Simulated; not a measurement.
**SnPS3 — electric field gradients**

The cell is a Materials Project structure (computed, not necessarily an observed phase).

Space group P2_1/c (No. 14); a = 6.6306, b = 7.7314, c = 11.4074 Å, β = 124.06°.

| site | Wyckoff | site symmetry | x | y | z |
| --- | --- | --- | --- | --- | --- |
| Sn | 4e | 1 | 0.2615 | 0.6418 | 0.2234 |
| P | 4e | 1 | 0.6277 | 0.6041 | 0.0712 |
| S9 | 4e | 1 | 0.8627 | 0.4970 | 0.2644 |
| S13 | 4e | 1 | 0.7943 | 0.6843 | 0.9740 |
| S17 | 4e | 1 | 0.4115 | 0.7965 | 0.0636 |

One atom of each set is listed.

Computed with an electronic-structure code: DFT, LDA, plane waves and PAW, scalar-relativistic, 420 eV cutoff, Γ-centred 6×4×4 k-points, Fermi–Dirac smearing 0.05 eV.

Conventions: |V_zz| ≥ |V_yy| ≥ |V_xx|, η = (V_xx − V_yy)/V_zz, C_Q = eQV_zz/h. ν_Q = 3|C_Q|/[2I(2I − 1)].

33S: I = 3/2, Q = -69.40 mb. Quadrupole moments are those of Pyykkö's year-2017 table.

Question: Which values are expected at the nuclei?

Answer: 

```
site  atoms                              first shell  C_Q (MHz)     η  ν_Q (MHz)
  S9      4  1 P at 2.03 Å; also 2 Sn at 2.89–3.14 Å      -28.2  0.57       14.1
 S13      4  1 P at 2.05 Å; also 3 Sn at 2.82–3.34 Å      -26.1  0.55       13.1
 S17      4       1 P at 2.03 Å; also 1 Sn at 2.79 Å      -27.0  0.45       13.5
```

At S9, S13 and S17 V_zz points along its bond to P (within 4°) in each case.

Sn, P have no stable isotope with a ground-state quadrupole moment in the table, so these sites are left out.

Hardware: 1 thread of Arm Neoverse V2 (aarch64; 8 cores open to the job, memory cap 3.0 GiB, no GPU), a shared host with a load of 0.3 a core. Wall time 2.5 min, CPU time 2.5 min, peak memory 1.5 GiB.
